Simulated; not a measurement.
Structure: a 4-atom cell of NaRhO2 (R-3m) from a materials database, at its r2SCAN minimum. The symmetry is R-3m (No. 166, trigonal); a = 3.116 Å, c = 15.321 Å in the conventional setting, 10.74 Å³ an atom. Around Na lie 6 O at 2.36 Å; around Rh lie 6 O at 2.07 Å; around O lie 3 Rh at 2.07 Å and 3 Na at 2.36 Å.

The questions ask for values computed with a PAW code on this geometry. Non-magnetic throughout; all numbers are computed.

Given (10×10×10 mesh): r2SCAN gives an indirect gap of 1.72 eV, from k = (0.302, 0.302, 0.464) to k = (0.247, 0.247, -0.471); the least direct gap is 1.87 eV at k = (0.247, 0.247, -0.471).

Question: Estimate the gap with PBE+SOC on 10×10×10.

Answer: The PBE+SOC gap is indirect, 1.30 eV (k = (0.302, 0.302, 0.464) to k = (0.247, 0.247, -0.471)), below the direct gap of 1.43 eV at k = (0.247, 0.247, -0.471). The gap differs by -0.42 eV from r2SCAN's.

Question: What does HSE06 give for the gap (6×6×6 mesh)?

Answer: The HSE06 gap is indirect, 3.21 eV (k = (1/3, 1/3, -1/2) to k = (0.247, 0.247, -0.471)), below the direct gap of 3.40 eV at k = (0.247, 0.247, -0.471). The gap differs by +1.49 eV from r2SCAN's.

Question: How does the gap change from r2SCAN to PBE0 (6×6×6)?

Answer: With PBE0 the valence top lies at k = (1/3, 1/3, -1/2) and the conduction bottom at k = (0.247, 0.247, -0.471), 3.98 eV higher; the smallest vertical gap, at k = (0.247, 0.247, -0.471), is 4.17 eV. The gap differs by +2.26 eV from r2SCAN's.

Question: Order these levels by the gap that they give, smallest first.
A. DDH-PBE0
B. LDA
C. HSE06
D. r2SCAN
E. Hartree-Fock
F. PBE0

Answer: B (1.16 eV), D (1.72 eV), A (2.88 eV), C (3.21 eV), F (3.98 eV), E (13.61 eV).

Question: Roughly how does the cost of the DDH-PBE0 run (6×6×6) compare with r2SCAN's (10×10×10)?

Answer: About 17 times as much (4 core-minutes against 16 core-seconds, on 2 threads of Arm Neoverse V1, with other jobs on the host).

Question: What are ε∞ and the Born charges with PBE?

Answer: ε∞: 8.05 along x and y, 3.75 along z. Born charges, averaged over directions: Na +1.20, Rh +2.46, O -1.83 e.

Question: Relaxed again with PBEsol, is the cell stable at the zone centre, and where do its optical modes lie?

Answer: The zone-centre optical frequencies run from 173 to 514 cm⁻¹, none imaginary (the rest of the zone wasn't tested). With the long-range field the highest mode reaches 600 cm⁻¹.

Only the levels marked +SOC include spin-orbit coupling.

Where an edge lies off the special points, it is a point of the mesh or the k point where a search put PBE's edge or least direct gap, reused for the other functionals, whose own edges may lie a little apart.

Coordinates of k points refer to the reciprocal vectors of the primitive cell of the runs.

PBE's own run along the path (1.33 eV) came before the search for the edges and missed one, so it isn't listed. Set aside, since their points miss a band edge that the other levels read or their mesh is too coarse: LC-ωPBE.
